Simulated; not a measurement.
SiO2: generalised stacking fault

Computed with DFT r2SCAN, scalar-relativistic, plane waves, PAW. Cutoff 500 eV, Γ-centred 5×5×2 k-points, Gaussian smearing of 0.05 eV. No spin polarisation. Energies are free energies at this smearing, counted from the undisturbed cell; pressure is positive in compression.

The undisturbed cell (relaxed at this level):

```yaml
crystal:
  lattice:
    - [-4.92497, 0.00000, 0.00000]
    - [-2.46248, -4.26515, 0.00000]
    - [0.00000, 0.00000, 10.83494]
  atoms:
    - { symbol: Si, position: [0.53065, 0.00000, 0.80377] }
    - { symbol: Si, position: [0.53065, 0.00000, 0.30377] }
    - { symbol: Si, position: [0.46935, 0.53065, 0.97043] }
    - { symbol: Si, position: [0.46935, 0.53065, 0.47043] }
    - { symbol: Si, position: [0.00000, 0.46935, 0.13710] }
    - { symbol: Si, position: [0.00000, 0.46935, 0.63710] }
    - { symbol: O, position: [0.85501, 0.73160, 0.74457] }
    - { symbol: O, position: [0.85501, 0.73160, 0.24457] }
    - { symbol: O, position: [0.41339, 0.85501, 0.91123] }
    - { symbol: O, position: [0.41339, 0.85501, 0.41123] }
    - { symbol: O, position: [0.73160, 0.41339, 0.07790] }
    - { symbol: O, position: [0.73160, 0.41339, 0.57790] }
    - { symbol: O, position: [0.14499, 0.58661, 0.02963] }
    - { symbol: O, position: [0.14499, 0.58661, 0.52963] }
    - { symbol: O, position: [0.58661, 0.26840, 0.86297] }
    - { symbol: O, position: [0.58661, 0.26840, 0.36297] }
    - { symbol: O, position: [0.26840, 0.14499, 0.69630] }
    - { symbol: O, position: [0.26840, 0.14499, 0.19630] }
```

The cut lies on the cell's a–b face, a (0 0 1) plane (indices in the standard cell, whose axes needn't be the Cartesian ones shown) of area 21.01 Å², between layers 0.64 Å apart. Vector c is tilted by f times 1·a − 1·b (length 4.925 Å) with the atoms' Cartesian places fixed: one unrelaxed fault a cell.

| f | γ (mJ/m²) |
| --- | --- |
| 0.0000 | 0 |
| 0.1000 | 1949 |
| 0.2000 | 5096 |
| 0.3000 | 6037 |
| 0.4000 | 6574 |
| 0.5000 | 7019 |
| 0.6000 | 6696 |
| 0.7000 | 6121 |
| 0.8000 | 5116 |
| 0.9000 | 1947 |

Predict the gap on the mesh (eV) at each point.

```tsv
f	gap on the mesh (eV)
0.0000	6.60
0.1000	5.87
0.2000	3.98
0.3000	2.18
0.4000	1.57
0.5000	1.33
0.6000	1.42
0.7000	1.95
0.8000	3.83
0.9000	5.90
```

Cost: 10 runs of about 15 core-minutes in all, on Arm Neoverse V1 (shared hosts).